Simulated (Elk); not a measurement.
# ScAs: near-edge spectrum at the Sc L2,3 edge

```xyz
2
Lattice="0.0000 2.7411 2.7411 2.7411 0.0000 2.7411 2.7411 2.7411 0.0000" Properties=species:S:1:pos:R:3 pbc="T T T"
Sc    0.0000    0.0000    0.0000
As    2.7411    2.7411    2.7411
```

Atoms are numbered in the order listed.

The conventional cell has a = 5.482 Å, b = 5.482 Å, c = 5.482 Å, α = 90.00°, β = 90.00°, γ = 90.00°. Around Sc (atom 1) lie 6 As at 2.74 Å. As (atom 2) has 6 Sc at 2.74 Å as nearest neighbours.

Structure from Materials Project entry mp-2052 (possibly hypothetical), not relaxed further.

Method: Elk 11.2.3 with local patches, DFT, PBE, all-electron APW+lo, Dirac cores, scalar-relativistic bands with second-variational spin-orbit coupling.

Sampling and basis: a Γ-centred 9×9×9 k mesh, Fermi–Dirac smearing of 0.272 eV, R·Kmax = 8 on the mean sphere radius, lmax = 10, no spin polarisation; no run of a second program bears this one out, and levels, gaps and moments can depend on Elk's basis and start; second-variational spin–orbit splittings of p shells run somewhat low.

The Sc 2p shell is put among the bands by a local orbital, and Im ε is summed over dipole transitions between independent particles: no core hole and no many-body shifts, Lorentzian width 0.27 eV, then smoothed by a Gaussian of σ = 0.45 eV. The mean is that of the xx, yy and zz components. Energies count from the threshold (the core level to the lowest empty state), 381 eV on the Kohn–Sham scale; measured edges lie higher. Transitions from the deeper spin–orbit partner start 4.6 eV higher, and overlap the range shown. Heights depend on the basis, and the smearing of the occupations adds weight just under the threshold. Peak positions grow less certain, by 1 to 2 eV, past some 12 eV over an onset, and fine ripples come from the finite k mesh.

Q: Where do the distinct peaks (prominence of 5 units or more within the range shown) of the orientation-averaged spectrum lie (height, with the largest as 100)?

A: 2.7 eV (100), 7.4 eV (58).

Q: Tabulate the spectrum, scaled to 100 at the maximum of the mean.

A: 
```tsv
E − threshold (eV)	mean
-1.4	2
-0.9	3
-0.3	5
0.2	10
0.7	19
1.3	36
1.8	62
2.3	91
2.9	99
3.4	78
3.9	54
4.5	39
5.0	30
5.5	29
6.0	35
6.6	47
7.1	57
7.6	56
8.2	49
8.7	43
9.2	34
9.8	24
10.3	20
10.8	18
11.4	16
11.9	14
12.4	15
12.9	18
13.5	19
14.0	17
14.5	16
15.1	15
15.6	14
16.1	13
16.7	13
17.2	15
17.7	15
```

Run time: the Elk run behind this (2 atoms in its input) needed 2.3 min on one thread (processor not recorded).
